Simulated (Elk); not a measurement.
## CuAu: Kohn–Sham core eigenvalues

```
Cu Au
1.0
     1.44306    0.83315    4.25617
    -1.44306    0.83315    4.25617
     0.00000   -1.66630    4.25617
Cu Au
1 1
Direct
  0.50000 0.50000 0.50000
  0.00000 0.00000 0.00000
```

Atom numbers follow the list: Cu1, Au2.

Conventional cell: a = 2.886 Å, b = 2.886 Å, c = 12.769 Å, α = 90.00°, β = 90.00°, γ = 120.00°. Cu (atom 1) has 6 Au at 2.70 Å and 6 Cu at 2.89 Å as nearest neighbours. Au (atom 2) has 6 Cu at 2.70 Å and 6 Au at 2.89 Å as nearest neighbours.

The cell is the one relaxed in the Materials Project (mp-1225677), not relaxed further here; entries there can be hypothetical.

The calculation used DFT, PBE, all-electron APW+lo, Dirac cores, scalar-relativistic bands in Elk 11.2.3 with local patches.

Settings: a Γ-centred 12×12×12 k mesh, Fermi–Dirac smearing of 0.0272 eV, R·Kmax = 8 on the mean sphere radius, lmax = 10, no spin polarisation; no run of a second program bears this one out, and levels, gaps and moments can depend on Elk's basis and start.

Levels are Kohn–Sham eigenvalues in eV below the Fermi level. Cores are solved by the Dirac equation on point nuclei, without Breit or QED terms; the bands are scalar-relativistic. These are initial-state values: measured binding energies are usually larger (except deep s levels of the heaviest atoms), while splittings and shifts carry over better.

Cu1 (sphere radius 2.15 bohr, 27.61 e inside): 1s 8846.6, 2s 1059.93, 2p1/2 928.20, 2p3/2 907.70, 3s 112.19
Au2 (sphere radius 2.51 bohr, 77.50 e inside): 1s 80655.7, 2s 14217.9, 2p1/2 13631.8, 2p3/2 11795.8, 3s 3354.0, 3p1/2 3091.0, 3p3/2 2685.8, 3d3/2 2250.2, 3d5/2 2163.1, 4s 726.27, 4p1/2 614.16, 4p3/2 516.99, 4d3/2 333.84, 4d5/2 315.75, 5s 105.69

Q: What are the spin–orbit splittings of the core shells of Cu1?

A: 2p 20.5 eV.

Shifts from these values (positive: deeper below the Fermi level) under changes of the run:

| change | Cu1 1s (eV) | Cu1 3s (eV) | Au2 1s (eV) | Au2 5s (eV) |
| --- | --- | --- | --- | --- |
| functional AM05 | ? | -0.58 | -60.73 | ? |
| volume scaled by 0.95 | +0.11 | +0.13 | +0.14 | +0.18 |

Q: Give the missing entry: row "functional AM05", column "Au2 5s (eV)".

A: +0.06.

Q: Fill in "Cu1 1s (eV)" for the row "functional AM05".

A: -16.53.

Cost: 3 timed runs behind this (inputs of 2 atoms) needed 3.1 to 3.8 min of wall time each, on one thread of Arm Neoverse N1 (where recorded). Some hosts were shared with other jobs.
